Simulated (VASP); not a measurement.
# MgSe (F-43m) in VASP: density of states with PBE

Aim: the density of states of MgSe with PBE.

All numbers are computed with VASP 6.6.1; they aren't measurements. Logs are shortened: lines on timing, memory, paths and dates and some standing lists are left out, and cuts for length are marked.

**1. The structure**

The structure is cubic, space group F-43m (No. 216). The conventional cell has a = 5.995 Å, b = 5.995 Å, c = 5.995 Å, α = 90.00°, β = 90.00°, γ = 90.00°. Mg (site symmetry -43m) has 4 Se at 2.60 Å as nearest neighbours. Se (site symmetry -43m) is surrounded by 4 Mg at 2.60 Å.

The cell comes from a database or a generator and needn't be the stable form of this composition.

**2. Density of states, PBE**

Input file POSCAR:

```
MgSe
1.0
    0.0000000000      2.9974986268      2.9974986268
    2.9974986268      0.0000000000      2.9974986268
    2.9974986268      2.9974986268      0.0000000000
Mg Se
1 1
Direct
    0.0000000000      0.0000000000      0.0000000000
    0.2500000000      0.2500000000      0.2500000000
```

Input file INCAR.step1:

```
PREC = Accurate ; ENCUT = 520
EDIFF = 1E-6 ; ISMEAR = 0
SIGMA = 0.02 ; LREAL = False
LASPH = True ; NELM = 100
ALGO = Normal ; ISIF = 2
LWAVE = False ; LCHARG = True
GGA = PE ; NBANDS = 11
```

Input file KPOINTS.step1:

```
Automatic mesh
0
Gamma
  8 8 8
```

Input file INCAR.step2:

```
PREC = Accurate ; ENCUT = 520
EDIFF = 1E-6 ; ISMEAR = -5
SIGMA = 0.02 ; LREAL = False
LASPH = True ; NELM = 100
ALGO = Normal ; ISIF = 2
LWAVE = False ; LCHARG = False
GGA = PE ; LORBIT = 11
NBANDS = 11 ; NEDOS = 2001
ICHARG = 11
```

Input file KPOINTS.step2:

```
Automatic mesh
0
Gamma
  12 12 12
```

Potentials or basis: VASP PAW PBE potentials, release 64 (Mg, Se).

Launch:

```
> cat potpaw_PBE.64/Mg/POTCAR potpaw_PBE.64/Se/POTCAR > POTCAR
> cp INCAR.step1 INCAR
> cp KPOINTS.step1 KPOINTS
> mpirun -np 1 vasp_std > vasp.out
> cp INCAR.step2 INCAR
> cp KPOINTS.step2 KPOINTS
> mpirun -np 1 vasp_std > vasp.out
```

OUTCAR:

```text
PREC = Accurate
   ENCUT = 520
   EDIFF = 1E-6
   ISMEAR = -5
   LREAL = False
   LASPH = True
   NELM = 100
   ISIF = 2
   GGA = PE
   LORBIT = 11
   ICHARG = 11

 ion  position               nearest neighbor table
   1  0.000  0.000  0.000-   2 2.60   2 2.60   2 2.60   2 2.60
   2  0.250  0.250  0.250-   1 2.60   1 2.60   1 2.60   1 2.60

  LATTYP: Found a face centered cubic cell.
 ALAT       =     5.9949972536

  Lattice vectors:

 A1 = (   0.0000000000,   2.9974986268,   2.9974986268)
 A2 = (   2.9974986268,   0.0000000000,   2.9974986268)
 A3 = (   2.9974986268,   2.9974986268,   0.0000000000)

Analysis of symmetry for initial positions (statically):
=====================================================================
 Subroutine PRICEL returns:
 Original cell was already a primitive cell.

 Routine SETGRP: Setting up the symmetry group for a
 face centered cubic supercell.

 Subroutine GETGRP returns: Found 24 space group operations
 (whereof 24 operations were pure point group operations)
 out of a pool of 48 trial point group operations.

The static configuration has the point symmetry T_d .

Analysis of symmetry for dynamics (positions and initial velocities):
=====================================================================
 Subroutine PRICEL returns:
 Original cell was already a primitive cell.

 Routine SETGRP: Setting up the symmetry group for a
 face centered cubic supercell.

 Subroutine GETGRP returns: Found 24 space group operations
 (whereof 24 operations were pure point group operations)
 out of a pool of 48 trial point group operations.

The dynamic configuration has the point symmetry T_d .

 Subroutine INISYM returns: Found 24 space group operations
 (whereof 24 operations are pure point group operations),
 and found     1 'primitive' translations

----------------------------------------------------------------------------------------

                                     Primitive cell

  volume of cell :      53.8650

  direct lattice vectors                    reciprocal lattice vectors
     0.000000000  2.997498627  2.997498627    -0.166805748  0.166805748  0.166805748
     2.997498627  0.000000000  2.997498627     0.166805748 -0.166805748  0.166805748
     2.997498627  2.997498627  0.000000000     0.166805748  0.166805748 -0.166805748

[... 85 lines left out ...]
   EDIFF  = 0.1E-05   stopping-criterion for ELM
   LREAL  =      F    real-space projection
[... 7 lines left out ...]
   TEBEG  =    0.0;   TEEND  =   0.0 temperature during run
   PSTRESS=    0.0 pullay stress
   NELECT =       8.0000    total number of electrons
   NUPDOWN=      -1.0000    fix difference up-down
   EMIN   =  10.00;   EMAX   =-10.00  energy-range for DOS
   EFERMI =   0.00;   METHOD = LEGACY
   ISMEAR =    -5;   SIGMA  =   0.02  broadening in eV -4-tet -1-fermi 0-gaus
   EFERMI_NEDOS =   21; number of points for ismear=-14 and -15
   IALGO  =     38    algorithm
   IMIX   =      4    mixing-type and parameters
     AMIX     =   0.40;   BMIX     =  1.00
     AMIX_MAG =   1.60;   BMIX_MAG =  1.00
  volume/ion in A,a.u.               =      26.93       181.75
  Fermi-wavevector in a.u.,A,eV,Ry     =   0.866967  1.638330 10.226568  0.751632
  Thomas-Fermi vector in A             =   1.985433
   LORBIT       =     11    0 simple, 1 ext, 2 COOP (PROOUT), +10 PAW based schemes
   GGA     = PE    functional components
   LHFCALC =     F    Hartree Fock is set to
   AEXX    =    0.0000 exact exchange contribution
   IVDW    =     0    specifies the selected vdW correction
   LEPSILON=     F    determine dielectric tensor
   LRPA    =     F    only Hartree local field effects (RPA)
 non-spin polarized calculation
 Fermi weights with tetrahedron method with Bloechl corrections
  energy-cutoff  :      520.00
  volume of cell :       53.87
 maximum number of plane-waves:      1464

 number of electron       8.0000000 magnetization

 Free energy of the ion-electron system (eV)
  ---------------------------------------------------
  ext. energy  EPLUGINS =         0.00000000
  ---------------------------------------------------
  free energy    TOTEN  =        -7.51949263 eV

  energy without entropy =       -7.51949263  energy(sigma->0) =       -7.51949263

 E-fermi :   0.5361     XC(G=0):  -8.0915

 val. band max:        0.5298288186   @ k =   0.0000   0.0000   0.0000
 cond. band min:       3.0654554510   @ k =   0.0000   0.0000   0.0000
 fundamental gap:      2.5356266324
 Fermi energy:         0.5361097502

 k-point     1 :       0.0000    0.0000    0.0000
  band No.  band energies     occupation
      1     -10.9968      2.00000
      2       0.5298      2.00000
      3       0.5298      2.00000
      4       0.5298      2.00000
      5       3.0655      0.00000
      6       7.5817      0.00000
      7       7.5817      0.00000
      8       7.5817      0.00000
      9      10.7564      0.00000
     10      10.7564      0.00000
     11      12.0308      0.00000
[... 309 lines left out ...]
 k-point    24 :      -0.4167    0.1667    0.0000
  band No.  band energies     occupation
      1     -10.4212      2.00000
      2      -2.3786      2.00000
      3      -0.5672      2.00000
      4       0.0416      2.00000
      5       5.4893      0.00000
      6       6.6575      0.00000
      7       8.0520      0.00000
      8       8.8819      0.00000
      9      11.4655      0.00000
     10      11.6302      0.00000
     11      12.8333      0.00000

 [... further k-points ...]
[... 5 lines left out ...]
  --------------------------------------------------------------------------------------
  -------------------------------------------------------------------------------------
  Total       -0.0179520     -0.0179520     -0.0179520      0.0000000      0.0000000      0.0000000
  in kB       -0.5339692     -0.5339692     -0.5339692      0.0000000      0.0000000      0.0000000
  external PRESSURE =      -0.5339692 kB  Pullay stress =       0.0000000 kB

 VOLUME and BASIS-vectors are now :
 -----------------------------------------------------------------------------
  energy-cutoff  :      520.00
  volume of cell :       53.87
      direct lattice vectors                 reciprocal lattice vectors
     0.000000000  2.997498627  2.997498627    -0.166805748  0.166805748  0.166805748
     2.997498627  0.000000000  2.997498627     0.166805748 -0.166805748  0.166805748
     2.997498627  2.997498627  0.000000000     0.166805748  0.166805748 -0.166805748

 POSITION                                       TOTAL-FORCE (eV/Angst)
 -----------------------------------------------------------------------------------
      0.00000      0.00000      0.00000        -0.000000     -0.000000     -0.000000
      1.49875      1.49875      1.49875         0.000000      0.000000      0.000000
 -----------------------------------------------------------------------------------
    total drift:                               -0.000000     -0.000000     -0.000000

  FREE ENERGIE OF THE ION-ELECTRON SYSTEM (eV)
  ---------------------------------------------------
  free  energy   TOTEN  =        -7.5194926263 eV

  energy  without entropy=       -7.5194926263  energy(sigma->0) =       -7.51949263

 total charge

# of ion       s       p       d       tot
------------------------------------------
    1        0.166   0.132   0.030   0.328
    2        1.428   2.496   0.008   3.932
--------------------------------------------------
tot          1.594   2.628   0.038   4.260
```

OSZICAR.step1:

```text
N       E                     dE             d eps       ncg     rms          rms(c)
DAV:   1     0.250077260321E+02    0.25008E+02   -0.31802E+03   646   0.560E+02
DAV:   2    -0.602826549930E+01   -0.31036E+02   -0.30114E+02   735   0.919E+01
DAV:   3    -0.786484058772E+01   -0.18366E+01   -0.18342E+01   767   0.252E+01
DAV:   4    -0.787769786639E+01   -0.12857E-01   -0.12857E-01   728   0.251E+00
DAV:   5    -0.787781105729E+01   -0.11319E-03   -0.11319E-03   795   0.236E-01    0.296E+00
DAV:   6    -0.754850762040E+01    0.32930E+00   -0.70479E-01   677   0.294E+00    0.178E+00
DAV:   7    -0.751442019274E+01    0.34087E-01   -0.25648E-01   728   0.192E+00    0.101E+00
DAV:   8    -0.752002701483E+01   -0.56068E-02   -0.14983E-02   725   0.634E-01    0.370E-01
DAV:   9    -0.751975511049E+01    0.27190E-03   -0.56449E-04   728   0.112E-01    0.198E-01
DAV:  10    -0.751987128232E+01   -0.11617E-03   -0.58772E-04   710   0.101E-01    0.277E-02
DAV:  11    -0.751988370455E+01   -0.12422E-04   -0.64753E-05   746   0.316E-02    0.297E-02
DAV:  12    -0.751988537857E+01   -0.16740E-05   -0.87207E-06   755   0.125E-02    0.275E-03
DAV:  13    -0.751988543251E+01   -0.53937E-07   -0.14465E-07   453   0.205E-03
   1 F= -.75198854E+01 E0= -.75198854E+01  d E =-.188937E-12
```

Run time: 15 s. Hardware: 1 thread of Intel Xeon 6975P-C (Granite Rapids), shared host; peak memory 0.19 GiB.

Results:

```yaml
Valence_electrons_inside_the_program's_atomic_spheres: Mg 0.33; Se 3.93
```

States per cell in windows of 0.5 eV (zero at the valence-band top; states under -8 eV left out):
| from (eV) | total | Se2_p | Mg1_s | Mg1_p | Se2_d | Se2_s | Mg1_d |
| --- | --- | --- | --- | --- | --- | --- | --- |
| -8.0 | 0.00 | 0.00 | 0.00 | 0.00 | 0.00 | 0.00 | 0.00 |
| -7.5 | 0.00 | 0.00 | 0.00 | 0.00 | 0.00 | 0.00 | 0.00 |
| -7.0 | 0.00 | 0.00 | 0.00 | 0.00 | 0.00 | 0.00 | 0.00 |
| -6.5 | 0.00 | 0.00 | 0.00 | 0.00 | 0.00 | 0.00 | 0.00 |
| -6.0 | 0.00 | 0.00 | 0.00 | 0.00 | 0.00 | 0.00 | 0.00 |
| -5.5 | 0.00 | 0.00 | 0.00 | 0.00 | 0.00 | 0.00 | 0.00 |
| -5.0 | 0.00 | 0.00 | 0.00 | 0.00 | 0.00 | 0.00 | 0.00 |
| -4.5 | 0.00 | 0.00 | 0.00 | 0.00 | 0.00 | 0.00 | 0.00 |
| -4.0 | 0.00 | 0.00 | 0.00 | 0.00 | 0.00 | 0.00 | 0.00 |
| -3.5 | 0.03 | 0.01 | 0.00 | 0.00 | 0.00 | 0.00 | 0.00 |
| -3.0 | 1.35 | 0.43 | 0.10 | 0.01 | 0.00 | 0.01 | 0.00 |
| -2.5 | 0.37 | 0.12 | 0.02 | 0.00 | 0.00 | 0.01 | 0.00 |
| -2.0 | 0.60 | 0.23 | 0.01 | 0.01 | 0.00 | 0.00 | 0.00 |
| -1.5 | 1.07 | 0.45 | 0.01 | 0.03 | 0.00 | 0.00 | 0.00 |
| -1.0 | 1.52 | 0.71 | 0.01 | 0.04 | 0.00 | 0.00 | 0.01 |
| -0.5 | 1.05 | 0.54 | 0.00 | 0.02 | 0.00 | 0.00 | 0.01 |
| 0.0 | 0.00 | 0.00 | 0.00 | 0.00 | 0.00 | 0.00 | 0.00 |
| 0.5 | 0.00 | 0.00 | 0.00 | 0.00 | 0.00 | 0.00 | 0.00 |
| 1.0 | 0.00 | 0.00 | 0.00 | 0.00 | 0.00 | 0.00 | 0.00 |
| 1.5 | 0.00 | 0.00 | 0.00 | 0.00 | 0.00 | 0.00 | 0.00 |
| 2.0 | 0.00 | 0.00 | 0.00 | 0.00 | 0.00 | 0.00 | 0.00 |
| 2.5 | 0.01 | 0.00 | 0.00 | 0.00 | 0.00 | 0.00 | 0.00 |
| 3.0 | 0.03 | 0.00 | 0.00 | 0.00 | 0.00 | 0.00 | 0.00 |
| 3.5 | 0.14 | 0.01 | 0.01 | 0.01 | 0.00 | 0.01 | 0.00 |
| 4.0 | 0.43 | 0.03 | 0.03 | 0.01 | 0.01 | 0.03 | 0.00 |
| 4.5 | 0.89 | 0.06 | 0.06 | 0.03 | 0.03 | 0.05 | 0.01 |
| 5.0 | 0.65 | 0.05 | 0.05 | 0.02 | 0.03 | 0.02 | 0.01 |
| 5.5 | 0.36 | 0.03 | 0.05 | 0.01 | 0.02 | 0.00 | 0.00 |
| 6.0 | 1.13 | 0.12 | 0.08 | 0.04 | 0.06 | 0.02 | 0.02 |
| 6.5 | 0.40 | 0.03 | 0.02 | 0.03 | 0.03 | 0.00 | 0.00 |
| 7.0 | 1.20 | 0.08 | 0.02 | 0.09 | 0.09 | 0.01 | 0.02 |
| 7.5 | 0.93 | 0.10 | 0.03 | 0.07 | 0.07 | 0.01 | 0.01 |
